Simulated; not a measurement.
Before relaxation, 1 H2O a cell, upright, over a bridge Se-Se site (InSe, R3m (No. 160), (0 0 1) face):

```
CELL_PARAMETERS angstrom
8.07279 0.00000 0.00000
-4.03639 6.99124 0.00000
0.00000 0.00000 24.92670
ATOMIC_POSITIONS crystal
Se 0.50000 0.50000 0.32094
Se 0.50000 0.00000 0.32094
Se 0.00000 0.50000 0.32094
Se 0.00000 0.00000 0.32094
In 0.33333 0.16667 0.37240
In 0.33333 0.66667 0.37240
In 0.83333 0.16667 0.37240
In 0.83333 0.66667 0.37240
In 0.33333 0.16667 0.48460
In 0.33333 0.66667 0.48460
In 0.83333 0.16667 0.48460
In 0.83333 0.66667 0.48460
Se 0.50000 0.50000 0.53636
Se 0.50000 0.00000 0.53636
Se 0.00000 0.50000 0.53636
Se 0.00000 0.00000 0.53636
O 0.51156 0.33020 0.61271
H 0.50000 0.25000 0.58129
H 0.50000 0.25000 0.64412
```

Theory: DFT PBE+D3(BJ), scalar-relativistic, plane waves, PAW. Settings: cutoff 420 eV, Γ-centred mesh 2×2×1 on the computed 19-atom cell, Gaussian smearing of 0.05 eV; no spin polarisation. A dipole correction removes the field between periodic images along c.

Atoms 1, 2, 3, 4, 5, 6, 7, 8 (counted from 1) are held. The cell is fixed. Force threshold 0.04 eV/Å.

```
step E − E_final (eV) largest force (eV/Å)
   1             0.829                 1.610
   2             0.376                 0.503
   3             0.207                 0.282
   4             0.116                 0.141
   5             0.066                 0.158
   6             0.041                 0.252
   7             0.026                 0.045
   8             0.026                 0.046
   9             0.021                 0.018
  10             0.034                 1.002
  11             0.019                 0.154
  12             0.019                 0.236
  13             0.017                 0.053
  14             0.015                 0.011
  15             0.111                 1.907
  16             0.014                 0.057
  17             0.014                 0.094
  18             0.014                 0.354
  19             0.013                 0.166
  20             0.011                 0.162
  21             0.009                 0.010
  22             0.009                 0.010
  23             0.007                 0.259
  24             0.016                 0.882
  25             0.005                 0.052
  26             0.003                 0.075
  27             0.001                 0.097
  28             0.009                 0.863
  29             0.000                 0.027
```

Task: What is the final structure?

Result:
```
CELL_PARAMETERS angstrom
8.07279 0.00000 0.00000
-4.03639 6.99124 0.00000
0.00000 0.00000 24.92670
ATOMIC_POSITIONS crystal
Se 0.50000 0.50000 0.32094
Se 0.50000 0.00000 0.32094
Se 0.00000 0.50000 0.32094
Se 0.00000 0.00000 0.32094
In 0.33333 0.16667 0.37240
In 0.33333 0.66667 0.37240
In 0.83333 0.16667 0.37240
In 0.83333 0.66667 0.37240
In 0.33295 0.16666 0.48464
In 0.33091 0.66101 0.48439
In 0.83482 0.16703 0.48463
In 0.83324 0.66512 0.48488
Se 0.49979 0.49893 0.53680
Se 0.49895 0.99698 0.53521
Se 0.00012 0.49908 0.53684
Se 0.00003 0.99915 0.53655
O 0.65981 0.31309 0.64376
H 0.59838 0.19338 0.62374
H 0.55451 0.31638 0.66153
```

The end is the local minimum or symmetric point that this start leads to.

Cost: 1 run of about 32 core-minutes, on Intel Xeon Platinum 8259CL (Skylake/Cascade Lake) (shared hosts).